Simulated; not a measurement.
# Cu3Au (Auricupride) (Pm-3m): notebook, part 2 of 2

## Step 3: Band structure, RPBE

Contents of input.yaml:

```yaml
crystal:
  lattice:
    - [3.74, 0.0, 0.0]
    - [0.0, 3.74, 0.0]
    - [0.0, 0.0, 3.74]
  atoms:
    - { symbol: Au, position: [0.0, 0.0, 0.0] }
    - { symbol: Cu, position: [0.5, 0.5, 0.0] }
    - { symbol: Cu, position: [0.5, 0.0, 0.5] }
    - { symbol: Cu, position: [0.0, 0.5, 0.5] }
hamiltonian:
  xc: rpbe
  pseudopotentials: { kind: paw }
kpoints:
  mp_grid: { grid: [7, 7, 7] }
  band_path:
    path:
      - [[0.0, 0.0, 0.0], [0.0, 0.5, 0.0], [0.5, 0.5, 0.0], [0.0, 0.0, 0.0], [0.5, 0.5, 0.5], [0.0, 0.5, 0.0]]
      - [[0.5, 0.5, 0.0], [0.5, 0.5, 0.5]]
    npoints: 14
scf:
  occupations: { method: fermi_dirac, width: 0.05 }
  n_extra_bands: 10
output:
  forces: true
  stress: true
  eigenvalues: true
  fatbands: false
```

Potentials or basis: built-in PAW.

Run with:

```sh
$ dft run input.yaml --threads 2 --pin off --max-ram 5632MiB --backend cpu --events-out ev --progress --plain --runs-dir out
```

The program printed:

```text
Warning: RAYON_NUM_THREADS=2 ignored (pool sized by the plan → 2); use --threads N
scf.n_extra_bands = 10 over 38 filled bands (N_el = 76.0): the run solves 48 bands
Engine: dft, aarch64-unknown-linux-gnu
Pseudopotentials: kind: paw
Pseudopotential: Au, paw, valence charge 19, recommended cutoff 420 eV (normal), Au.paw
Pseudopotential: Cu, paw, valence charge 19, recommended cutoff 420 eV (normal), Cu.paw
Functional definition: RPBE
  parameter kappa = 0.804
  parameter beta = 0.06672455060314922
  exchange = rpbe_x(kappa = kappa, mu = beta*pi^2/3)
  correlation = pbe_c(beta = beta)
Crystal: 4 atoms, lattice volume = 52.314 Å³
Basis set: ecut = 420 eV, 1021 PW (Γ), exchange–correlation on 50×50×50 points (8 copies of the dense FFT grid, shifted against one another)
Bands: 48, of which v1, the nominal top of the filled ones, is band 38 counted from 1 (37 counted from 0)
Symmetry: 48 space group operations
Space group: Pm-3m (ITA 221), of the structure as read, at distance tolerance 3.7e-5 Å
k-points: 20 of 343
Non-local potential: Au, projectors of the file, l = 0: 3, l = 1: 2, l = 2: 2, l = 3: 1
Non-local potential: Cu, projectors of the file, l = 0: 3, l = 1: 2, l = 2: 3, l = 3: 1
PAW form: soft (Blöchl's): semilocal exchange-correlation on the pseudo side does not see the compensation charge
PAW frozen core: Au, regenerated for the run's functional, and the local potential with it (the file was generated under x = pbe(κ = 0.804, μ = 0.2195149727645171), c = pbe(β = 0.06672455060314922))
PAW frozen core: Cu, regenerated for the run's functional, and the local potential with it (the file was generated under x = pbe(κ = 0.804, μ = 0.2195149727645171), c = pbe(β = 0.06672455060314922))
PAW one-centre angular grid: Au, 590 points (default); XC on 64 Gauss nodes
PAW one-centre angular grid: Cu, 590 points (default); XC on 64 Gauss nodes
Initial density: superposition of atomic densities (neutral atoms: chi_scale 0, normalization atom), corrected by the library's trained network
Initial wavefunctions: pseudopotential atomic-orbital guess
Functional: x = rpbe, c = pbe(β = 0.06672455060314922)
[... 14 lines left out ...]
Harris-Foulkes:  -33054.657100 eV  (|F-HF|=4.13e-9)
Internal energy: -33054.644553 eV  (E = F + TS)
E sigma→0 (E₀):  -33054.650827 eV
Entropy (-TS):   -0.012547 eV (-3.137 meV/atom)
Fermi energy:    18.289713 eV
--- Per-component energies (eV) ---
  E_band       = -1245.179835
  E_kinetic    = 1504.431508
  E_local      = -14017.597150  (includes V_loc(G=0)·N_el)
  E_nonlocal   = 1248.491196
  E_hartree    = 6184.091741
  E_xc         = -497.232891
  E_vxc        = -621.878490  (∫ρ·V_xc dr)
  E_paw        = -14731.544673  (= ΣΔE_a)
  E_vpaw       = -1726.811107  (= ΣTr[D̂ρ^β])
  E_aug_tail   = 0.002123  (compensation charges beyond the density's cutoff)
  E_ewald      = -12745.112420
  E_core_change = -0.173988  (= ΣΔE_core)
  E_smearing   = -0.012547  (= −TS)
  E_closure    = 0.000000  (closes the sum)
  Σ components = -33054.657100   (vs F -33054.657100, Δ=0.00e0)
--- Forces (eV/Å), atoms counted from 1 ---
  atom   1  Au    -0.00000000     0.00000000    -0.00000000
  atom   2  Cu     0.00000000     0.00000000     0.00000000
  atom   3  Cu     0.00000000    -0.00000000    -0.00000000
  atom   4  Cu     0.00000000     0.00000000     0.00000000
  max |Σ_I F_I| component: 7.20e-29 eV/Å
--- Stress (GPa, compression-positive) ---
        9.622741       0.000000       0.000000
        0.000000       9.622741      -0.000000
        0.000000       0.000000       9.622741
  P = ⅓ Tr σ = 9.6227 GPa (96.227 kbar)
--- Band table (eV; the first three rows and the last of 20) ---
  k-point 0: bands = ["-94.2324", "-94.2241", "-94.2241", "-87.6910", "-51.5556", "-51.5556", "-51.5556", "-51.5274", "-51.5274", "-51.5274", "-51.5066", "-51.5066", "-51.5066", "-39.1420", "-39.1420", "-39.1420", "8.6227", "11.8812", "11.8812", "12.7228", "12.7228", "12.7228", "13.7551", "15.2198", "15.2198", "15.2198", "16.0862", "16.0862", "16.6857", "16.7222", "16.7222", "16.8355", "16.8355", "16.8355", "16.9747", "16.9747", "16.9747", "19.5755", "19.5755", "19.5755", "24.3864", "25.9411", "25.9411", "29.3883", "29.3883", "29.3883", "31.3418", "31.3418"]
  k-point 1: bands = ["-94.2320", "-94.2244", "-94.2241", "-87.6910", "-51.5542", "-51.5542", "-51.5532", "-51.5277", "-51.5277", "-51.5274", "-51.5090", "-51.5076", "-51.5076", "-39.1429", "-39.1421", "-39.1421", "8.8689", "11.9717", "11.9973", "12.7724", "12.7815", "12.7815", "13.8137", "15.1546", "15.2669", "15.2669", "16.0008", "16.1156", "16.4483", "16.4483", "16.6060", "16.6176", "16.6773", "16.7776", "16.7776", "16.8357", "16.9744", "18.3396", "20.2883", "20.2883", "24.8415", "25.8607", "27.1844", "29.0050", "29.0980", "29.0980", "30.1468", "31.0338"]
  k-point 2: bands = ["-94.2311", "-94.2254", "-94.2241", "-87.6910", "-51.5507", "-51.5507", "-51.5466", "-51.5288", "-51.5288", "-51.5276", "-51.5158", "-51.5099", "-51.5099", "-39.1449", "-39.1421", "-39.1421", "9.5691", "12.1932", "12.2169", "12.8950", "12.9391", "12.9391", "13.9607", "14.9972", "15.3435", "15.3435", "15.6998", "15.7722", "15.7722", "16.1958", "16.3190", "16.3772", "16.4858", "16.4858", "16.5065", "16.5902", "16.8360", "16.9737", "21.7643", "21.7643", "25.2175", "25.6577", "27.5488", "27.5488", "28.1043", "28.3805", "30.4228", "31.8271"]
  k-point 19: bands = ["-94.2271", "-94.2267", "-94.2267", "-87.6909", "-51.5668", "-51.5507", "-51.5506", "-51.5506", "-51.5119", "-51.5119", "-51.5113", "-51.5086", "-51.5086", "-39.1452", "-39.1451", "-39.1451", "11.8513", "11.9251", "11.9251", "13.0057", "13.8146", "13.8146", "15.0576", "15.1919", "15.1919", "15.4170", "15.4170", "15.4921", "16.0675", "16.1415", "16.1415", "16.4484", "16.6621", "16.6621", "16.7100", "16.7502", "16.7502", "17.8972", "17.8972", "17.9402", "21.3362", "22.7109", "22.7109", "23.4894", "35.6779", "35.6779", "36.0601", "36.4882"]
```

bands.tsv:

```text
# k_distance	band_0	band_1	band_2	band_3	band_4	band_5	band_6	band_7	band_8	band_9	band_10	band_11	band_12	band_13	band_14	band_15	band_16	band_17	band_18	band_19	band_20	band_21	band_22	band_23	band_24	band_25	band_26	band_27	band_28	band_29	band_30	band_31	band_32	band_33	band_34	band_35	band_36	band_37	band_38	band_39	band_40	band_41	band_42	band_43	band_44	band_45	band_46	band_47
[... 101 lines left out ...]
6.350787	-112.516617	-112.516617	-112.516617	-105.980654	-69.858411	-69.841405	-69.841405	-69.841405	-69.800221	-69.800221	-69.800221	-69.797768	-69.797768	-57.434895	-57.434895	-57.434895	-6.456477	-6.456477	-6.456477	-5.290400	-4.418177	-4.418177	-3.142328	-3.142328	-3.142328	-2.852656	-2.852656	-2.852656	-1.583114	-1.583114	-1.583114	-1.563847	-1.563847	-1.532286	-1.532286	-1.532286	-1.086934	-1.045355	-1.045355	-1.045355	2.579821	4.241942	4.241942	4.241942	18.215789	18.215789	18.215789	18.688974
```

Wall time 5.1 s (2 threads of Arm Neoverse V2, shared host); peak memory 0.36 GiB.

What came out:

```
Free energy            : -33054.6571 eV
Pressure               : 9.6 GPa
Band gap on the k mesh : none (metal or under the smearing width)
```

Levels at the corners of the path, in eV from the Fermi level:
| point | band 35 | band 36 | band 37 | band 38 | band 39 | band 40 | band 41 | band 42 |
| --- | --- | --- | --- | --- | --- | --- | --- | --- |
| Γ | -1.32 | -1.32 | -1.32 | 1.29 | 1.29 | 1.29 | 6.10 | 7.65 |
| X | -1.93 | -1.85 | -1.45 | -1.32 | 5.87 | 5.87 | 6.64 | 6.64 |
| M | -2.16 | -2.08 | -0.44 | -0.44 | -0.34 | 0.40 | 8.64 | 9.57 |
| Γ | -1.32 | -1.32 | -1.32 | 1.29 | 1.29 | 1.29 | 6.10 | 7.65 |
| R | -1.53 | -1.53 | -1.09 | -1.05 | -1.05 | -1.05 | 2.58 | 4.24 |
| X | -1.93 | -1.85 | -1.45 | -1.32 | 5.87 | 5.87 | 6.64 | 6.64 |
| M | -2.16 | -2.08 | -0.44 | -0.44 | -0.34 | 0.40 | 8.64 | 9.57 |
| R | -1.53 | -1.53 | -1.09 | -1.05 | -1.05 | -1.05 | 2.58 | 4.24 |

Caveat: spin-orbit coupling is left out, which moves the levels of the heavy elements; the PAW data sets come from PBE, with cores solved anew for the run's functional, which leaves a small shift of forces and pressure.
